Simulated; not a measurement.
**Run times of several calculations on MgSiH₆O₆**

Cell: 28 atoms, space group P2_1, a = 5.113 Å, b = 5.190 Å, c = 7.330 Å, α = 90.00°, β = 90.03°, γ = 90.00°.

All runs are DFT with the program on 1 thread of Intel Xeon Platinum 8375C CPU @ 2.90GHz (Ice Lake) (x86_64; 48 cores open to the job, memory cap 3.0 GiB, no GPU), a shared host.

Problem. Rank the runs by wall time, shortest first.
A. single point, PBE, 420 eV, 4×4×3 k-points, smearing 0.02 eV
B. single point at relaxed positions, r2SCAN, 500 eV, 4×4×3 k-points, smearing 0.02 eV
C. relaxation of the ions, PBE, 420 eV, 4×4×3 k-points, smearing 0.02 eV

Solution. A (49 s, 0.6 GiB), B (84 s, 0.93 GiB), C (3.5 min, 0.68 GiB).
